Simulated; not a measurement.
CuO (Tenorite):

```xyz
4
Lattice="2.3447 -1.7134 0.0000 2.3447 1.7134 0.0000 -0.8606 0.0000 5.0594" Properties=species:S:1:pos:R:3 pbc="T T T"
Cu    0.7420   -0.8457    2.5297
Cu    1.1723    0.8457    0.0000
O     1.6421    0.2841    3.8133
O     2.0724   -0.2841    1.2836
```

- Program: an electronic-structure code
- Task: relaxation of cell and atoms
- Functional: PBEsol
- Potentials or basis: all-electron LAPW, scalar-relativistic
- Basis error allowed: 0.002 eV/atom
- k mesh: 10 × 10 × 5
- Occupations: fermi-dirac, width 0.05 eV
- Spin: no spin polarisation

At the start: volume 10.16 Å³/atom.

Question: Where does the relaxation end?

Answer: Over 12 steps the energy falls by 48.2 meV/atom and the volume is 10.67 Å³/atom (+5.0 %); space group P4_2/mmc (No. 131, to 0.05 Å).

The path:
| step | energy change (eV) | largest force (eV/Å) | volume (Å³) |
| --- | --- | --- | --- |
| 1 | 0.0000 | 0.7567 | 40.65 |
| 2 | -0.0415 | 0.6031 | 40.71 |
| 3 | -0.1233 | 0.1174 | 41.26 |
| 4 | -0.1497 | 0.1586 | 41.90 |
| 5 | -0.1688 | 0.0919 | 41.58 |
| 6 | -0.1782 | 0.1060 | 43.23 |
| 7 | -0.1860 | 0.0028 | 42.65 |
| 8 | -0.1861 | 0.0000 | 42.65 |
| 9 | -0.1923 | 0.0001 | 42.65 |
| 10 | -0.1927 | 0.0003 | 42.66 |
| 11 | -0.1928 | 0.0001 | 42.66 |
| 12 | -0.1928 | 0.0001 | 42.66 |

Final structure:
```
Cu O
1.0
     2.04400   -2.04381    0.16139
     2.04400    2.04381    0.16139
    -0.40195    0.00000    5.07453
Cu O
2 2
Cartesian
  0.7968 -1.0219 2.6255
  0.9977 1.0219 0.0882
  1.7183 0.0003 3.9748
  1.9193 -0.0003 1.4376
```

Caveat: the run has no spin polarisation.

The PBEsol cell relaxation behind this (4 atoms in its input) took 4.2 min of wall time on 2 threads of Intel Xeon 6975P-C (Granite Rapids), with a peak memory of 0.84 GiB. The command was `dft run input.yaml --threads 2 --pin off --max-ram 8192MiB --backend cpu --events-out ev --progress --plain --runs-dir out`. The host was shared with other jobs. The program was a development build.
